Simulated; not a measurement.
Relaxing Na2Te

Theory: DFT PBEsol, scalar-relativistic, plane waves, PAW. Settings: 420 eV cutoff, 8×8×8 k-mesh, Gaussian smearing of 0.02 eV, no spin polarisation.

What was changed: relaxed at 8 GPa.

Other phases may be more stable at this pressure.

Command:

```bash
dft run input.yaml --threads 1 --pin off --max-ram 2560MiB --backend cpu --events-out ev --progress --plain --runs-dir out
```

Input:

```yaml
crystal:
  lattice:
    - [0.0, 3.3946913224, 3.3946913224]
    - [3.3946913224, 0.0, 3.3946913224]
    - [3.3946913224, 3.3946913224, 0.0]
  atoms:
    - { symbol: Na, position: [0.25, 0.25, 0.25] }
    - { symbol: Na, position: [0.75, 0.75, 0.75] }
    - { symbol: Te, position: [0.0, 0.0, 0.0] }
basis:
  ecutwfc: 420
kpoints:
  mp_grid: { grid: [8, 8, 8] }
hamiltonian:
  xc: pbesol
scf:
  occupations: { method: gaussian, width: 0.02 }
output:
  forces: true
  stress: true
  eigenvalues: true
  write_density: true
  write_potential: true
  elf: true
  volumetric_format: npy
relax:
  adjacent_minimum: "off"
  f_tol: 0.008
  max_steps: 50
  cell: { stress_tol: 0.08, p_target: 8.0 }
```

F is the free energy. Steps run on the plane waves of an earlier cell, but the last one, and at times one on the way, on a freshly chosen basis, so a repeated geometry can differ a little in energy. The relaxation lowers the enthalpy F + PV at the target pressure, so F itself can rise.

Steps:

```json
{"step": "1", "F − F(1) (eV)": "0.0000", "largest force component (eV/Å)": "0.000", "V (Å³/atom)": "26.080", "P (GPa)": "6.03"}
{"step": "2", "F − F(1) (eV)": "0.1762", "largest force component (eV/Å)": "0.000", "V (Å³/atom)": "24.775", "P (GPa)": "8.51"}
{"step": "3", "F − F(1) (eV)": "0.1365", "largest force component (eV/Å)": "0.000", "V (Å³/atom)": "25.033", "P (GPa)": "7.97"}
{"step": "4", "F − F(1) (eV)": "0.1367", "largest force component (eV/Å)": "0.000", "V (Å³/atom)": "25.033", "P (GPa)": "7.97"}
```

Relaxed structure:

```cif
data_structure
_symmetry_space_group_name_H-M 'P 1'
_symmetry_Int_Tables_number 1
_cell_length_a 4.7357
_cell_length_b 4.7357
_cell_length_c 4.7357
_cell_angle_alpha 60.000
_cell_angle_beta 60.000
_cell_angle_gamma 60.000
_cell_volume 75.10
loop_
_atom_site_label
_atom_site_type_symbol
_atom_site_fract_x
_atom_site_fract_y
_atom_site_fract_z
_atom_site_occupancy
Na1 Na 0.25000 0.25000 0.25000 1
Na2 Na 0.75000 0.75000 0.75000 1
Te1 Te 0.00000 0.00000 0.00000 1
```

It takes space group Fm-3m (No. 225, cubic). The conventional cell has a = 6.697 Å, b = 6.697 Å, c = 6.697 Å, α = 90.00°, β = 90.00°, γ = 90.00°. Na (site symmetry -43m) has 4 Te at 2.90 Å as nearest neighbours. Te (site symmetry m-3m) has 8 Na at 2.90 Å as nearest neighbours.

The run converged. Time: 15 s on 1 thread of Intel(R) Xeon(R) Platinum 8259CL CPU @ 2.50GHz (Skylake/Cascade Lake), with other jobs on the host, peak memory 0.44 GiB.